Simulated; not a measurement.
# ZnPt: one cell under several functionals

Aim: hold the geometry of ZnPt and change the functional (LDA, PBEsol, r²SCAN), with LAPW and PAW, to see how pressure and electronic structure move. Some runs scale the volume too.

Computed with an electronic-structure code (DFT, scalar-relativistic, functionals as named in each step, unless a step's input says otherwise).

## Step 1: The structure to begin with

The structure is tetragonal, space group P4/mmm (No. 123). The conventional cell has a = 2.864 Å, b = 2.864 Å, c = 3.510 Å, α = 90.00°, β = 90.00°, γ = 90.00°. Around Zn (site symmetry 4/mmm) lie 8 Pt at 2.68 Å and 4 Zn at 2.86 Å. Pt (site symmetry 4/mmm) has 8 Zn at 2.68 Å and 4 Pt at 2.86 Å as nearest neighbours.

As a file:

```cif
data_structure
_symmetry_space_group_name_H-M 'P4/mmm'
_symmetry_Int_Tables_number 123
_cell_length_a 2.8640
_cell_length_b 2.8640
_cell_length_c 3.5100
_cell_angle_alpha 90.000
_cell_angle_beta 90.000
_cell_angle_gamma 90.000
_cell_volume 28.79
loop_
_atom_site_label
_atom_site_type_symbol
_atom_site_symmetry_multiplicity
_atom_site_Wyckoff_symbol
_atom_site_fract_x
_atom_site_fract_y
_atom_site_fract_z
_atom_site_occupancy
Zn1 Zn 1 d 0.50000 0.50000 0.50000 1
Pt1 Pt 1 a 0.00000 0.00000 0.00000 1
```

The file gives the conventional cell by its symmetry; the runs use the cell typed in the input.

Atoms are numbered in the order of the input: Zn1, Pt2.

## Step 2: LDA, LAPW

The input, input.yaml:

```yaml
crystal:
  lattice:
    - [2.864, 0.0, 0.0]
    - [0.0, 2.864, 0.0]
    - [0.0, 0.0, 3.51]
  atoms:
    - { symbol: Zn, position: [0.5, 0.5, 0.5] }
    - { symbol: Pt, position: [0.0, 0.0, 0.0] }
kpoints:
  mp_grid: { grid: [11, 11, 9] }
  band_path:
    path:
      - [0.0, 0.0, 0.0]
      - [0.0, 0.5, 0.0]
      - [0.5, 0.5, 0.0]
      - [0.0, 0.0, 0.0]
      - [0.0, 0.0, 0.5]
      - [0.0, 0.5, 0.5]
      - [0.5, 0.5, 0.5]
      - [0.0, 0.0, 0.5]
      - [0.0, 0.5, 0.0]
    npoints: 5
scf:
  occupations: { method: fermi_dirac, width: 0.05 }
hamiltonian:
  xc: lda
  pseudopotentials: { kind: all_electron, lapw: { basis_error: 0.00025 } }
output:
  forces: true
  stress: true
  eigenvalues: true
```

Command:

```sh
$ dft run input.yaml --threads 1 --pin off --max-ram 2048MiB --backend cpu --events-out ev --progress --plain --runs-dir out
```

Standard output, cut to the lines that bear on the results:

```text
LAPW: plane waves up to 9.169 Å⁻¹, error target 2.5e-4 eV per atom; small_component_spin mean_spin; Zn in spheres of 1.311 Å, 20 of its electrons in bands, Dirac shells []; Pt in spheres of 1.369 Å, 42 of its electrons in bands, Dirac shells []
[...]
Pseudopotentials: kind: all_electron
Pseudopotential: Zn, LAPW, valence charge 20, Koelling and Harmon's equation, gaussian nucleus
Pseudopotential: Pt, LAPW, valence charge 42, Koelling and Harmon's equation, gaussian nucleus
Functional definition: SPW92
[...]
Crystal: 2 atoms, lattice volume = 28.791 Å³
Basis set: ecut = 320.3323343988726 eV, 363 PW (Γ), exchange–correlation at level 2
Bands: 38, of which v1, the nominal top of the filled ones, is band 31 counted from 1 (30 counted from 0)
Symmetry: 16 space group operations
Space group: P4/mmm (ITA 123), of the structure as read, at distance tolerance 3.1e-5 Å
k-points: 105 of 1089
[...]
SCF iter   1: F=—  HF=-549481.383469 eV  |F-HF|=—  |Δ(HF+E_count)|=         —  Δρ=2.66e-2  dr2=1.08e-1  ethr=1.73e-4  ⟨swp⟩=3.0  Hψ=25518  notcnv=0
[...]
the basis was enlarged: its passes take 1.5 MiB over the memory plan, 1 of 1 planned eigensolver slots
[...]
SCF iter   8: F=-549480.945273 eV  HF=-549480.945273 eV  |F-HF|=1.98e-9  |Δ(HF+E_count)|=   5.10e-8  Δρ=3.02e-6  dr2=1.86e-9  ethr=1.55e-10  ⟨swp⟩=2.0  Hψ=11452  notcnv=0
[...]
NSCF: frozen V_eff on 41 k-points
SCF converged after 8 iterations
Free energy (F): -549480.945273 eV
[...]
E sigma→0 (E₀):  -549480.942462 eV
Entropy (-TS):   -0.005622 eV (-2.811 meV/atom)
Fermi energy:    21.855964 eV
[...]
--- Forces (eV/Å), atoms counted from 1 ---
  atom   1  Zn    -0.00000000     0.00000000     0.00000000
  atom   2  Pt     0.00000000     0.00000000     0.00000000
[...]
--- Stress (GPa, compression-positive) ---
      -11.012159      -0.000000      -0.000000
       -0.000000     -11.012159      -0.000000
       -0.000000      -0.000000     -10.929663
  P = ⅓ Tr σ = -10.9847 GPa (-109.847 kbar)
--- Band table (eV; the first three rows and the last of 105) ---
[...]
```

Run time: 50 s. Hardware: 1 thread of Arm Neoverse V1, shared host; peak memory 0.62 GiB.

Read from it: pressure -10.98 GPa; no gap.

## Step 3: LDA, PAW

input.yaml: that of step 2 with these lines changed.

```diff
@@ -26,3 +26,3 @@
   xc: lda
-  pseudopotentials: { kind: all_electron, lapw: { basis_error: 0.00025 } }
+  pseudopotentials: { kind: paw }
 output:
@@ -31 +31,2 @@
   eigenvalues: true
+  efg: { contact_densities: true }
```

Command:

```sh
$ dft run input.yaml --threads 1 --pin off --max-ram 2048MiB --backend cpu --events-out ev --progress --plain --runs-dir out
```

Standard output, cut to the lines that bear on the results:

```text
Pt: output.efg is read without spin–orbit coupling, which moves field gradients at and beside such atoms by some per cent and up to a factor of two; PAW files take it under magnetization.noncollinear and magnetization.spin_orbit
[...]
Pseudopotentials: kind: paw
Pseudopotential: Zn, paw, valence charge 12, recommended cutoff 420 eV (normal)
Pseudopotential: Pt, paw, valence charge 18, recommended cutoff 420 eV (normal)
Functional definition: SPW92
[...]
Crystal: 2 atoms, lattice volume = 28.791 Å³
Basis set: ecut = 420 eV, 559 PW (Γ)
Bands: 19, of which v1, the nominal top of the filled ones, is band 15 counted from 1 (14 counted from 0)
Symmetry: 16 space group operations
Space group: P4/mmm (ITA 123), of the structure as read, at distance tolerance 3.1e-5 Å
k-points: 105 of 1089
[...]
  atom   1  Zn     0.00000000    -0.00000000    -0.00000000
  atom   2  Pt    -0.00000000     0.00000000     0.00000000
[...]
--- Stress (GPa, compression-positive) ---
      -11.019026      -0.000000      -0.000000
       -0.000000     -11.019026      -0.000000
       -0.000000      -0.000000     -10.971858
  P = ⅓ Tr σ = -11.0033 GPa (-110.033 kbar)
--- PAW observables at the nuclei: V_zz in 10²¹ V/m², potentials from the cell's mean, atoms counted from 1 ---
  atom   1  Zn V_zz =    -2.241606   η = 0.0000   by run symmetry: allowed
            electrostatic potential = -3955.380893 V   contact ρ = 165744.164922 e/Å³
  atom   2  Pt V_zz =   +16.164014   η = 0.0000   by run symmetry: allowed
            electrostatic potential = -16122.851520 V   contact ρ = 12038548.969586 e/Å³
--- Band table (eV; the first three rows and the last of 105) ---
  k-point 0: bands = ["-80.8236", "-34.9472", "-34.8742", "-34.8742", "7.1389", "9.7902", "9.8319", "10.5669", "10.5669", "10.7938", "12.9491", "13.5728", "16.0419", "16.0419", "16.6184", "19.9551", "25.8348", "25.8348", "26.3156"]
[...]
```

Wall time 6 s (1 thread of Arm Neoverse V1, shared host); peak memory 0.39 GiB.

Result: pressure -11.00 GPa; no gap; Vzz Zn1 -2.24 (η = 0.00), Pt2 16.16 (η = 0.00) (10²¹ V/m²).

## Step 4: LDA, LAPW, volume × 0.96

The input, input.yaml:

```yaml
crystal:
  lattice:
    - [2.8252925524, 0.0, 0.0]
    - [0.0, 2.8252925524, 0.0]
    - [0.0, 0.0, 3.4625617524]
  atoms:
    - { symbol: Zn, position: [0.5, 0.5, 0.5] }
    - { symbol: Pt, position: [0.0, 0.0, 0.0] }
kpoints:
  mp_grid: { grid: [11, 11, 9] }
scf:
  occupations: { method: fermi_dirac, width: 0.05 }
hamiltonian:
  xc: lda
  pseudopotentials: { kind: all_electron, lapw: { basis_error: 0.00025 } }
output:
  forces: true
  stress: true
  eigenvalues: true
```

Command:

```sh
$ dft run input.yaml --threads 1 --pin off --max-ram 2048MiB --backend cpu --events-out ev --progress --plain --runs-dir out
```

Standard output, cut to the lines that bear on the results:

```text
LAPW: plane waves up to 9.318 Å⁻¹, error target 2.5e-4 eV per atom; small_component_spin mean_spin; Zn in spheres of 1.293 Å, 20 of its electrons in bands, Dirac shells []; Pt in spheres of 1.351 Å, 42 of its electrons in bands, Dirac shells []
[...]
Pseudopotentials: kind: all_electron
Pseudopotential: Zn, LAPW, valence charge 20, Koelling and Harmon's equation, gaussian nucleus
Pseudopotential: Pt, LAPW, valence charge 42, Koelling and Harmon's equation, gaussian nucleus
Functional definition: SPW92
[...]
Crystal: 2 atoms, lattice volume = 27.639 Å³
Basis set: ecut = 330.7735641902051 eV, 363 PW (Γ), exchange–correlation at level 2
Bands: 38, of which v1, the nominal top of the filled ones, is band 31 counted from 1 (30 counted from 0)
Symmetry: 16 space group operations
Space group: P4/mmm (ITA 123), of the structure as read, at distance tolerance 3.0e-5 Å
k-points: 105 of 1089
[...]
SCF iter   1: F=—  HF=-549481.442660 eV  |F-HF|=—  |Δ(HF+E_count)|=         —  Δρ=2.78e-2  dr2=1.10e-1  ethr=1.77e-4  ⟨swp⟩=3.0  Hψ=25536  notcnv=0
[...]
the basis was enlarged: its passes take 1.5 MiB over the memory plan, 1 of 1 planned eigensolver slots
[...]
SCF iter   8: F=-549480.998761 eV  HF=-549480.998761 eV  |F-HF|=2.56e-9  |Δ(HF+E_count)|=   4.19e-8  Δρ=3.28e-6  dr2=1.55e-9  ethr=1.78e-10  ⟨swp⟩=2.0  Hψ=11439  notcnv=0
[...]
SCF converged after 8 iterations
Free energy (F): -549480.998761 eV
[...]
E sigma→0 (E₀):  -549480.996161 eV
Entropy (-TS):   -0.005200 eV (-2.600 meV/atom)
Fermi energy:    23.023616 eV
[...]
--- Forces (eV/Å), atoms counted from 1 ---
  atom   1  Zn     0.00000000     0.00000000     0.00000000
  atom   2  Pt    -0.00000000    -0.00000000     0.00000000
[...]
--- Stress (GPa, compression-positive) ---
       -3.471842       0.000000       0.000000
        0.000000      -3.471842       0.000000
        0.000000       0.000000      -3.766626
  P = ⅓ Tr σ = -3.5701 GPa (-35.701 kbar)
--- Band table (eV; the first three rows and the last of 105) ---
[...]
```

It took 44 s on 1 thread of Arm Neoverse V1, shared host; peak memory 0.62 GiB.

Result: pressure -3.57 GPa; no gap.

## Step 5: LDA, PAW, volume × 0.96

input.yaml: that of step 4 with these lines changed.

```diff
@@ -14,3 +14,3 @@
   xc: lda
-  pseudopotentials: { kind: all_electron, lapw: { basis_error: 0.00025 } }
+  pseudopotentials: { kind: paw }
 output:
@@ -19 +19,6 @@
   eigenvalues: true
+  efg: { contact_densities: true }
+  write_density: true
+  write_potential: true
+  elf: true
+  volumetric_format: npy
```

Command:

```sh
$ dft run input.yaml --threads 1 --pin off --max-ram 2048MiB --backend cpu --events-out ev --progress --plain --runs-dir out
```

Standard output, cut to the lines that bear on the results:

```text
Pt: output.efg is read without spin–orbit coupling, which moves field gradients at and beside such atoms by some per cent and up to a factor of two; PAW files take it under magnetization.noncollinear and magnetization.spin_orbit
[...]
Pseudopotentials: kind: paw
Pseudopotential: Zn, paw, valence charge 12, recommended cutoff 420 eV (normal)
Pseudopotential: Pt, paw, valence charge 18, recommended cutoff 420 eV (normal)
Functional definition: SPW92
[...]
Crystal: 2 atoms, lattice volume = 27.639 Å³
Basis set: ecut = 420 eV, 543 PW (Γ)
Bands: 19, of which v1, the nominal top of the filled ones, is band 15 counted from 1 (14 counted from 0)
Symmetry: 16 space group operations
Space group: P4/mmm (ITA 123), of the structure as read, at distance tolerance 3.0e-5 Å
k-points: 105 of 1089
[...]
  atom   1  Zn     0.00000000     0.00000000     0.00000000
  atom   2  Pt    -0.00000000     0.00000000     0.00000000
[...]
--- Stress (GPa, compression-positive) ---
       -3.481075       0.000000       0.000000
        0.000000      -3.481075       0.000000
        0.000000       0.000000      -3.813840
  P = ⅓ Tr σ = -3.5920 GPa (-35.920 kbar)
--- PAW observables at the nuclei: V_zz in 10²¹ V/m², potentials from the cell's mean, atoms counted from 1 ---
  atom   1  Zn V_zz =    -2.291637   η = 0.0000   by run symmetry: allowed
            electrostatic potential = -3956.490771 V   contact ρ = 165745.094803 e/Å³
  atom   2  Pt V_zz =   +17.352699   η = 0.0000   by run symmetry: allowed
            electrostatic potential = -16123.956979 V   contact ρ = 12038564.195244 e/Å³
--- Band table (eV; the first three rows and the last of 105) ---
  k-point 0: bands = ["-79.9583", "-34.0894", "-34.0061", "-34.0061", "7.7308", "10.5397", "10.6068", "11.4285", "11.4285", "11.6871", "13.7058", "14.3960", "16.9797", "16.9797", "17.5792", "20.9172", "26.9621", "26.9621", "27.7551"]
[...]
```

Wall time 6.2 s (1 thread of Arm Neoverse V1, shared host); peak memory 0.39 GiB.

In short: pressure -3.59 GPa; no gap; Vzz Zn1 -2.29 (η = 0.00), Pt2 17.35 (η = 0.00) (10²¹ V/m²).

## Step 6: PBEsol, LAPW

The input, input.yaml:

```yaml
crystal:
  lattice:
    - [2.864, 0.0, 0.0]
    - [0.0, 2.864, 0.0]
    - [0.0, 0.0, 3.51]
  atoms:
    - { symbol: Zn, position: [0.5, 0.5, 0.5] }
    - { symbol: Pt, position: [0.0, 0.0, 0.0] }
kpoints:
  mp_grid: { grid: [11, 11, 9] }
  band_path:
    path:
      - [0.0, 0.0, 0.0]
      - [0.0, 0.5, 0.0]
      - [0.5, 0.5, 0.0]
      - [0.0, 0.0, 0.0]
      - [0.0, 0.0, 0.5]
      - [0.0, 0.5, 0.5]
      - [0.5, 0.5, 0.5]
      - [0.0, 0.0, 0.5]
      - [0.0, 0.5, 0.0]
    npoints: 5
scf:
  occupations: { method: fermi_dirac, width: 0.05 }
hamiltonian:
  xc: pbesol
  pseudopotentials: { kind: all_electron, lapw: { basis_error: 0.00025 } }
output:
  forces: true
  stress: true
  eigenvalues: true
```

Command:

```sh
$ dft run input.yaml --threads 1 --pin off --max-ram 2048MiB --backend cpu --events-out ev --progress --plain --runs-dir out
```

Standard output, cut to the lines that bear on the results:

```text
LAPW: plane waves up to 9.168 Å⁻¹, error target 2.5e-4 eV per atom; small_component_spin mean_spin; Zn in spheres of 1.310 Å, 20 of its electrons in bands, Dirac shells []; Pt in spheres of 1.370 Å, 42 of its electrons in bands, Dirac shells []
[...]
Pseudopotentials: kind: all_electron
Pseudopotential: Zn, LAPW, valence charge 20, Koelling and Harmon's equation, gaussian nucleus
Pseudopotential: Pt, LAPW, valence charge 42, Koelling and Harmon's equation, gaussian nucleus
Functional definition: PBEsol
[...]
Crystal: 2 atoms, lattice volume = 28.791 Å³
Basis set: ecut = 320.2214520789982 eV, 363 PW (Γ), exchange–correlation at level 2
Bands: 38, of which v1, the nominal top of the filled ones, is band 31 counted from 1 (30 counted from 0)
Symmetry: 16 space group operations
Space group: P4/mmm (ITA 123), of the structure as read, at distance tolerance 3.1e-5 Å
k-points: 105 of 1089
[...]
the basis was enlarged: its passes take 1.6 MiB over the memory plan, 1 of 1 planned eigensolver slots
[...]
SCF iter   8: F=-549654.186237 eV  HF=-549654.186237 eV  |F-HF|=2.56e-9  |Δ(HF+E_count)|=   6.29e-9  Δρ=3.16e-6  dr2=3.48e-9  ethr=1.46e-10  ⟨swp⟩=2.0  Hψ=11452  notcnv=0
[...]
NSCF: frozen V_eff on 41 k-points
SCF converged after 8 iterations
Free energy (F): -549654.186237 eV
[...]
E sigma→0 (E₀):  -549654.183468 eV
Entropy (-TS):   -0.005537 eV (-2.769 meV/atom)
Fermi energy:    22.058529 eV
[...]
--- Forces (eV/Å), atoms counted from 1 ---
  atom   1  Zn    -0.00000000     0.00000000     0.00000000
  atom   2  Pt     0.00000000     0.00000000     0.00000000
[...]
--- Stress (GPa, compression-positive) ---
       -5.854617      -0.000000      -0.000000
       -0.000000      -5.854617      -0.000000
       -0.000000      -0.000000      -5.830818
  P = ⅓ Tr σ = -5.8467 GPa (-58.467 kbar)
--- Band table (eV; the first three rows and the last of 105) ---
[...]
```

It took 55 s on 1 thread of Arm Neoverse V1, shared host; peak memory 0.62 GiB.

Result: pressure -5.85 GPa; no gap.

## Step 7: PBEsol, PAW

input.yaml: that of step 6 with these lines changed.

```diff
@@ -26,3 +26,3 @@
   xc: pbesol
-  pseudopotentials: { kind: all_electron, lapw: { basis_error: 0.00025 } }
+  pseudopotentials: { kind: paw }
 output:
@@ -31 +31,6 @@
   eigenvalues: true
+  efg: { contact_densities: true }
+  write_density: true
+  write_potential: true
+  elf: true
+  volumetric_format: npy
```

Command:

```sh
$ dft run input.yaml --threads 1 --pin off --max-ram 2048MiB --backend cpu --events-out ev --progress --plain --runs-dir out
```

Standard output, cut to the lines that bear on the results:

```text
Pt: output.efg is read without spin–orbit coupling, which moves field gradients at and beside such atoms by some per cent and up to a factor of two; PAW files take it under magnetization.noncollinear and magnetization.spin_orbit
[...]
Pseudopotentials: kind: paw
Pseudopotential: Zn, paw, valence charge 12, recommended cutoff 420 eV (normal)
Pseudopotential: Pt, paw, valence charge 18, recommended cutoff 420 eV (normal)
Functional definition: PBEsol
[...]
Crystal: 2 atoms, lattice volume = 28.791 Å³
Basis set: ecut = 420 eV, 559 PW (Γ), exchange–correlation on 40×40×48 points (8 copies of the dense FFT grid, shifted against one another)
Bands: 19, of which v1, the nominal top of the filled ones, is band 15 counted from 1 (14 counted from 0)
Symmetry: 16 space group operations
Space group: P4/mmm (ITA 123), of the structure as read, at distance tolerance 3.1e-5 Å
k-points: 105 of 1089
[...]
  atom   1  Zn     0.00000000    -0.00000000    -0.00000000
  atom   2  Pt    -0.00000000     0.00000000     0.00000000
[...]
--- Stress (GPa, compression-positive) ---
       -5.866990      -0.000000      -0.000000
       -0.000000      -5.866990      -0.000000
       -0.000000      -0.000000      -5.875165
  P = ⅓ Tr σ = -5.8697 GPa (-58.697 kbar)
--- PAW observables at the nuclei: V_zz in 10²¹ V/m², potentials from the cell's mean, atoms counted from 1 ---
  atom   1  Zn V_zz =    -2.179741   η = 0.0000   by run symmetry: allowed
            electrostatic potential = -3955.344329 V   contact ρ = 166270.006803 e/Å³
  atom   2  Pt V_zz =   +16.445464   η = 0.0000   by run symmetry: allowed
            electrostatic potential = -16122.726554 V   contact ρ = 12069314.416813 e/Å³
--- Band table (eV; the first three rows and the last of 105) ---
  k-point 0: bands = ["-80.5341", "-34.7238", "-34.6521", "-34.6521", "7.3503", "10.0746", "10.1272", "10.8812", "10.8812", "11.1114", "13.1718", "13.7923", "16.2512", "16.2512", "16.8203", "20.1683", "26.0838", "26.0838", "26.6088"]
[...]
```

It took 7.6 s on 1 thread of Arm Neoverse V1, shared host; peak memory 0.4 GiB.

In short: pressure -5.87 GPa; no gap; Vzz Zn1 -2.18 (η = 0.00), Pt2 16.45 (η = 0.00) (10²¹ V/m²).

## Step 8: r²SCAN, LAPW

input.yaml: that of step 7 with these lines changed.

```diff
@@ -25,4 +25,4 @@
 hamiltonian:
-  xc: pbesol
-  pseudopotentials: { kind: paw }
+  xc: r2scan
+  pseudopotentials: { kind: all_electron, lapw: { basis_error: 0.00025 } }
 output:
@@ -31,6 +31 @@
   eigenvalues: true
-  efg: { contact_densities: true }
-  write_density: true
-  write_potential: true
-  elf: true
-  volumetric_format: npy
```

Command:

```sh
$ dft run input.yaml --threads 1 --pin off --max-ram 2048MiB --backend cpu --events-out ev --progress --plain --runs-dir out
```

Standard output, cut to the lines that bear on the results:

```text
LAPW: plane waves up to 9.168 Å⁻¹, error target 2.5e-4 eV per atom; small_component_spin mean_spin; Zn in spheres of 1.310 Å, 20 of its electrons in bands, Dirac shells []; Pt in spheres of 1.370 Å, 42 of its electrons in bands, Dirac shells []
[...]
Pseudopotentials: kind: all_electron
Pseudopotential: Zn, LAPW, valence charge 20, Koelling and Harmon's equation, gaussian nucleus
Pseudopotential: Pt, LAPW, valence charge 42, Koelling and Harmon's equation, gaussian nucleus
Functional definition: r2SCAN
[...]
Crystal: 2 atoms, lattice volume = 28.791 Å³
Basis set: ecut = 320.2415042924731 eV, 363 PW (Γ), exchange–correlation at level 3
Bands: 38, of which v1, the nominal top of the filled ones, is band 31 counted from 1 (30 counted from 0)
Symmetry: 16 space group operations
Space group: P4/mmm (ITA 123), of the structure as read, at distance tolerance 3.1e-5 Å
k-points: 105 of 1089
[...]
the basis was enlarged: its passes take 7.7 MiB over the memory plan, 1 of 1 planned eigensolver slots
[...]
SCF iter  13: F=-549897.660878 eV  HF=-549897.660878 eV  |F-HF|=1.16e-9  |Δ(HF+E_count)|=  3.49e-10  Δρ=4.08e-6  dr2=6.91e-9  dr2_τ=6.91e-9  ethr=2.53e-11  ⟨swp⟩=2.0  Hψ=11446  notcnv=0
[...]
NSCF: frozen V_eff on 41 k-points
SCF converged after 13 iterations
Free energy (F): -549897.660878 eV
[...]
E sigma→0 (E₀):  -549897.658273 eV
Entropy (-TS):   -0.005211 eV (-2.606 meV/atom)
Fermi energy:    22.058008 eV
[...]
--- Forces (eV/Å), atoms counted from 1 ---
  atom   1  Zn    -0.00000000     0.00000000     0.00000000
  atom   2  Pt     0.00000000     0.00000000     0.00000000
[...]
--- Stress (GPa, compression-positive) ---
       -3.039578      -0.000000      -0.000000
       -0.000000      -3.039578      -0.000000
       -0.000000      -0.000000      -3.646136
  P = ⅓ Tr σ = -3.2418 GPa (-32.418 kbar)
--- Band table (eV; the first three rows and the last of 105) ---
[...]
```

It took 84 s on 1 thread of Arm Neoverse V1, shared host; peak memory 0.74 GiB.

Read from it: pressure -3.24 GPa; no gap.

(Continued in part 2 of 2.)
